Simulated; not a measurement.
Debugging a calculation of the elastic constants of P, space group R-3m (Python API).

Script `p.py`:
```python
"""Elastic constants of P."""

from dataclasses import replace

import dft as az
import numpy as np


def main() -> None:
    lattice = az.Lattice.of(
        (1.725725, 0.996348, 3.12968),
        (-1.725725, 0.996348, 3.12968),
        (0.0, -1.992696, 3.12968),
    )
    sites = [
        ("P", (0.22708, 0.22708, 0.22708)),
        ("P", (0.77292, 0.77292, 0.77292)),
    ]
    structure = az.Crystal(lattice=lattice)
    for symbol, position in sites:
        structure = structure.atom(symbol, position)

    model = structure.calculation()
    model = model.functional(az.Functional.PBESOL)
    model = model.basis(18 * az.Ha).occupations("fixed")
    model = model.scf(tolerance=1e-10)
    model = model.kpoints(10, 10, 10)
    # relax, then strain
    rest = model.relax(cell=True).run(threads=1).lattice
    relaxed = az.Crystal(lattice=az.Lattice.of(rest.cell_ang))
    for site in rest.sites:
        relaxed = relaxed.atom(site.symbol, site.position_frac)
    model = replace(model, crystal=relaxed)
    print("relaxed volume {:.3f} A^3".format(abs(np.linalg.det(rest.cell_ang))))
    done = model.elastic("clamped_ion", amplitude=0.005).run(threads=1)
    elastic = done.elastic

    print(np.array2string(np.round(elastic.c_gpa, 1) + 0.0, suppress_small=True))
    print("Voigt stress of the unstrained cell (GPa, tension positive):", np.round(elastic.sigma0_gpa, 3) + 0.0)
    print("smallest eigenvalue of C:", round(elastic.stability.min_eigenvalue_gpa, 1), "GPa; tensor positive definite:", elastic.stability.min_eigenvalue_gpa > 0)
    # averaged moduli need a positive definite tensor
    if elastic.stability.min_eigenvalue_gpa > 0:
        m = elastic.moduli
        anisotropy = 5 * m.g_voigt_gpa / m.g_reuss_gpa + m.k_voigt_gpa / m.k_reuss_gpa - 6
        print(f"Voigt K {m.k_voigt_gpa:.1f} G {m.g_voigt_gpa:.1f}; Reuss K {m.k_reuss_gpa:.1f} G {m.g_reuss_gpa:.1f}; universal anisotropy index {anisotropy:.3f}")


if __name__ == "__main__":
    main()
```

```console
$ python p.py
RunWarning: iter 1: σ=0 fill of 5 bands saw a band overlap (occupied 10.6736 eV > unoccupied 9.8806 eV) — on an unconverged iterate often a transient of an unconverged empty band; one that stands at the close is told there (band_overlap_at_count); if the run fails to converge, the spectrum is likely genuinely metallic at σ=0 — use a smearing of finite width or the tetrahedron method (which not every kind of run takes: see the entry of scf.occupations.method in the input reference), with at least one empty band (raise scf.n_extra_bands, or leave it out; where the count is already the smallest k-point's plane-wave count, raise basis.ecutwfc first)
RunWarning: a fill by count may have filled part of one level: at k-index 115 the highest filled band, 10.209294 eV, and the lowest empty band, 10.209294 eV, stand 0.000e0 eV apart, within the solve's uncertainty, 1.000e-5 eV. If they are one level, whatever splits it, however little, can move the result. A smearing (`scf.occupations.method` with a `width`) well over the split that the run's distortions make, where the deck can take one, can fill the level evenly. On an open shell (a free atom, a radical) an even fill, a smearing's or one that the run's symmetry operations hold, can lie tenths of an eV above a state that splits the level, and an energy difference taken against it is then off by as much. To look for that state on an open shell, re-run with `crystal.symmetry.detect: false`, without `crystal.symmetry.time_reversal: true` (on a non-collinear deck from a starting moment too), where the deck allows it, and compare the energies; that run can end on one of several states, or fail to converge. If the gap is true, a tighter SCF threshold (`scf.convergence.dr2_threshold`, or `saddle.dr2_threshold`, `phonons.dr2_threshold` by `fd` or `hamiltonian.hubbard.lr.dr2_threshold` [...]
RunWarning: the bands overlap at the fill by count (5 filled at each k-point of a channel): the highest filled level, 11.256111 eV at k-index 73, stands 1.0468 eV over the lowest empty one, 10.209294 eV at k-index 115, so that a fill of the lowest levels lies lower and no gap is reported. A metal, or a carrier in a host's bands, wants a smearing of finite width or the tetrahedron method (`scf.occupations.method`). A defect's level that its images broaden is meant whole, and this fill is then the right one; a shifted mesh or single k-points narrow the overlap
relaxed volume 30.663 A^3
Traceback (most recent call last):
  File "p.py", line 49, in <module>
    main()
    ~~~~^^
  File "p.py", line 35, in main
    done = model.elastic("clamped_ion", amplitude=0.005).run(threads=1)
  ...
dft.NonConvergedError: elastic constants: refused after the reference cell's SCF. The lowest 5 bands at every k-point are filled, with no smearing (scf.occupations.method: fixed, or a scf.occupations.width too small to smear). At k = (0.400000, 0.400000, 0.400000) (k-index 110) the highest filled band, 10.496867 eV, and the lowest empty band, 10.496867 eV, cannot be told apart: 2.132e-14 eV apart, within the solve's uncertainty, 1.000e-5 eV. If they are one level, only part of it is filled; where a distorted cell splits that level, the result keeps changing however small elastic.amplitude is made. If the two levels are distinct, lower that uncertainty (tighten scf.convergence.dr2_threshold (unset: the batch's own, tighter default); where that does not lower it, raise scf.n_extra_bands). Otherwise set scf.occupations.method: fermi_dirac with scf.occupations.width left out (that changes the method: the result is a smeared one, and can differ much where the gap is narrow; this check is not made under a smearing, and the result can still depend on the amplitude or on the k-point mesh: how to check it, for each kind of run, stands in the Limitations named next). See [...]
$ echo $?
1
```
(Warnings from the package without file and line, shortened, repeats left out; library frames cut from the traceback.)

Why does it end like this?

The fault: fixed occupations, though the bands overlap at this level of theory. Mended:

```diff
--- before
+++ after
@@ -24,3 +24,3 @@
     model = model.functional(az.Functional.PBESOL)
-    model = model.basis(18 * az.Ha).occupations("fixed")
+    model = model.basis(18 * az.Ha).occupations("fermi_dirac", width=0.1)
     model = model.scf(tolerance=1e-10)
```

The mended script runs so:

```console
$ python p.py
relaxed volume 30.140 A^3
[[189.7  81.3  60.4 -27.    0.    0. ]
 [ 81.3 189.7  60.4  27.    0.    0. ]
 [ 60.3  60.3 141.7   0.    0.    0. ]
 [-27.   27.    0.  102.8   0.    0. ]
 [  0.    0.    0.    0.  102.8 -27. ]
 [  0.    0.    0.    0.  -27.   54.2]]
Voigt stress of the unstrained cell (GPa, tension positive): [-0.01  -0.01   0.013  0.     0.     0.   ]
smallest eigenvalue of C: 42.2 GPa; tensor positive definite: True
Voigt K 102.8 G 73.2; Reuss K 99.4 G 59.1; universal anisotropy index 1.235
```

Caveats:
- For a metal this k-point mesh is coarse: on a finer one energies can move by several to tens of meV an atom and pressures by half a GPa or more, differences at one mesh by less.
- A positive definite tensor excludes instabilities under uniform strain alone; phonons elsewhere in the zone can still be imaginary.
- These are clamped-ion constants: where atoms have free coordinates under strain, the relaxed-ion ones can be far smaller or negative, so this tensor doesn't settle whether the crystal is stable.
- This isn't the structure that P takes at ambient conditions.
- The constants belong to the cell that was strained; where it wasn't relaxed first it may be under stress.
- It ran for 35 s on 1 thread of Intel(R) Xeon(R) 6975P-C (Granite Rapids) (shared host), peak memory 0.5 GiB.

(A comment or docstring line of the script was reworded after the run, the code is as it ran.)
